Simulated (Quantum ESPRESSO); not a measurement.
The system is YC2.

```
CELL_PARAMETERS angstrom
-1.83855 1.83855 3.09410
1.83855 -1.83855 3.09410
1.83855 1.83855 -3.09410
ATOMIC_POSITIONS crystal
Y 0.00000 0.00000 0.00000
C 0.60490 0.60490 0.00000
C 0.39510 0.39510 0.00000
```

* Program: Quantum ESPRESSO 7.5
* Task: single point
* Functional: PBE
* Potentials or basis: SSSP 1.3 efficiency PBE
* Cutoff: 748 eV
* Density cutoff: 5987 eV
* k mesh: 10 × 10 × 10
* Occupations: fermi-dirac, width 0.05 eV
* Spin: no spin polarisation

On this cell: pressure 0.3 GPa; largest force 0.135 eV/Å; band gap on the k mesh none (metal or under the smearing width).

The same run follows on a disturbed copy (atoms moved at random, drawn with an rms of 0.05 Å):

```
Y C
1.0
    -1.83855    1.83855    3.09410
     1.83855   -1.83855    3.09410
     1.83855    1.83855   -3.09410
Y C
1 2
Direct
  0.00290 0.98726 0.99608
  0.61059 0.60825 0.99871
  0.38413 0.38665 0.99504
```

Q: What does the disturbed cell give?

A: The energy (extrapolated to zero smearing) moves by +49.9 meV/atom; pressure -4.6 GPa; largest force 3.616 eV/Å; band gap on the k mesh none (metal or under the smearing width).

Forces in eV/Å, atoms in the order of the input:
```
Y    0.198 -0.180  0.141
C   -0.084 -0.015 -3.615
C   -0.115  0.195  3.474
```

Stress tensor (GPa, compression positive):
```
 -0.05  -0.11   0.00
 -0.11  -0.05  -0.11
  0.00  -0.11 -13.69
```

Of two timed runs behind this (PBE single point; inputs of 3 atoms), the shorter needed 69 s of wall time and the longer 5.3 min, on one thread of Arm Neoverse V1. Launch command of the longer: `OMP_NUM_THREADS=1 pw.x -in pw.in > pw.out`. The hosts were shared, so the times are rough.
